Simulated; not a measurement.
**Relaxation of Al$_{25}$Ga**

Level of theory: DFT PBE, scalar-relativistic, plane waves, PAW. Settings: 420 eV cutoff, 3×3×3 k-mesh, Gaussian smearing of 0.10 eV, no spin polarisation.

What was changed: Ga after trading places with the vacancy, charge +0, atoms relaxed.

In a supercell of 26 atoms the defect feels its periodic images, and the cell reads as a metal on the mesh, so a level in the gap can't be told from a carrier in the bands.

Spin polarisation was left out.

Command:

```bash
dft run input.yaml --threads 4 --pin off --max-ram 10240MiB --backend cpu --events-out ev --progress --plain --runs-dir out
```

Input:

```yaml
crystal:
  lattice:
    - [6.0624313821, 0.0, -6.0624313821]
    - [0.0, 6.0624313821, -6.0624313821]
    - [6.0624313821, 6.0624313821, 0.0]
  atoms:
    - { symbol: Ga, position: [0.6666666667, 0.3333333333, 0.3333333333] }
    - { symbol: Al, position: [0.6666666667, 0.6666666667, 0.3333333333] }
    - { symbol: Al, position: [0.6666666667, 0.6666666667, 0.6666666667] }
    - { symbol: Al, position: [0.6666666667, 0.3333333333, 1.0] }
    - { symbol: Al, position: [0.6666666667, 0.3333333333, 0.6666666667] }
    - { symbol: Al, position: [0.6666666667, 0.0, 0.0] }
    - { symbol: Al, position: [0.6666666667, 0.0, 0.3333333333] }
    - { symbol: Al, position: [0.6666666667, 0.0, 0.6666666667] }
    - { symbol: Al, position: [0.3333333333, 0.6666666667, 1.0] }
    - { symbol: Al, position: [0.3333333333, 0.6666666667, 0.3333333333] }
    - { symbol: Al, position: [0.3333333333, 0.6666666667, 0.6666666667] }
    - { symbol: Al, position: [0.3333333333, 0.3333333333, 0.0] }
    - { symbol: Al, position: [0.3333333333, 0.3333333333, 0.3333333333] }
    - { symbol: Al, position: [0.3333333333, 0.3333333333, 0.6666666667] }
    - { symbol: Al, position: [0.3333333333, 0.0, 0.0] }
    - { symbol: Al, position: [0.3333333333, 0.0, 0.3333333333] }
    - { symbol: Al, position: [0.3333333333, 0.0, 0.6666666667] }
    - { symbol: Al, position: [0.0, 0.6666666667, 0.0] }
    - { symbol: Al, position: [0.0, 0.6666666667, 0.3333333333] }
    - { symbol: Al, position: [0.0, 0.6666666667, 0.6666666667] }
    - { symbol: Al, position: [0.0, 0.3333333333, 0.0] }
    - { symbol: Al, position: [0.0, 0.3333333333, 0.3333333333] }
    - { symbol: Al, position: [0.0, 0.3333333333, 0.6666666667] }
    - { symbol: Al, position: [0.0, 0.0, 0.0] }
    - { symbol: Al, position: [0.0, 0.0, 0.3333333333] }
    - { symbol: Al, position: [0.0, 0.0, 0.6666666667] }
basis:
  ecutwfc: 420
  xc_grid: 2
kpoints:
  mp_grid: { grid: [3, 3, 3], shift: [0.0, 0.0, 0.0] }
hamiltonian:
  xc: pbe
scf:
  occupations: { method: gaussian, width: 0.1 }
output:
  forces: true
  stress: false
  eigenvalues: true
  write_density: true
  write_potential: true
  elf: true
  volumetric_format: npy
relax:
  adjacent_minimum: "off"
  f_tol: 0.02
  max_steps: 60
```

F is the free energy.

Steps:

```tsv
step	F − F(1) (eV)	largest force component (eV/Å)
1	0.0000	0.237
2	-0.0893	0.079
3	-0.0973	0.027
4	-0.0982	0.010
```

Relaxed structure:

```yaml
crystal:
  lattice:
    - [6.06243, 0.00000, -6.06243]
    - [0.00000, 6.06243, -6.06243]
    - [6.06243, 6.06243, 0.00000]
  atoms:
    - { symbol: Ga, position: [0.66667, 0.34686, 0.31981] }
    - { symbol: Al, position: [0.66669, 0.66861, 0.33042] }
    - { symbol: Al, position: [0.66639, 0.66592, 0.67308] }
    - { symbol: Al, position: [0.66664, 0.33625, 0.99805] }
    - { symbol: Al, position: [0.67066, 0.33165, 0.66542] }
    - { symbol: Al, position: [0.66694, 0.99359, 0.00074] }
    - { symbol: Al, position: [0.66267, 0.00125, 0.33501] }
    - { symbol: Al, position: [0.66667, 0.99507, 0.67159] }
    - { symbol: Al, position: [0.33756, 0.66602, 0.00065] }
    - { symbol: Al, position: [0.33428, 0.66861, 0.33042] }
    - { symbol: Al, position: [0.33179, 0.67011, 0.66630] }
    - { symbol: Al, position: [0.33264, 0.33140, 0.00331] }
    - { symbol: Al, position: [0.33095, 0.33259, 0.33407] }
    - { symbol: Al, position: [0.33227, 0.33165, 0.66542] }
    - { symbol: Al, position: [0.33873, 0.99359, 0.00074] }
    - { symbol: Al, position: [0.33255, 0.00066, 0.33424] }
    - { symbol: Al, position: [0.33238, 0.00065, 0.66601] }
    - { symbol: Al, position: [0.99578, 0.66602, 0.00065] }
    - { symbol: Al, position: [0.00069, 0.66336, 0.33527] }
    - { symbol: Al, position: [0.99461, 0.66592, 0.67308] }
    - { symbol: Al, position: [0.99905, 0.33625, 0.99805] }
    - { symbol: Al, position: [0.00238, 0.33259, 0.33407] }
    - { symbol: Al, position: [0.00078, 0.33243, 0.66600] }
    - { symbol: Al, position: [0.00154, 0.00036, 0.99656] }
    - { symbol: Al, position: [0.00106, 0.00125, 0.33501] }
    - { symbol: Al, position: [0.00095, 0.00065, 0.66601] }
```

The run converged. It took 30 s on 4 threads of AMD EPYC 7R43 64-Core Processor (Zen 3), on a shared host, peak memory 1.1 GiB.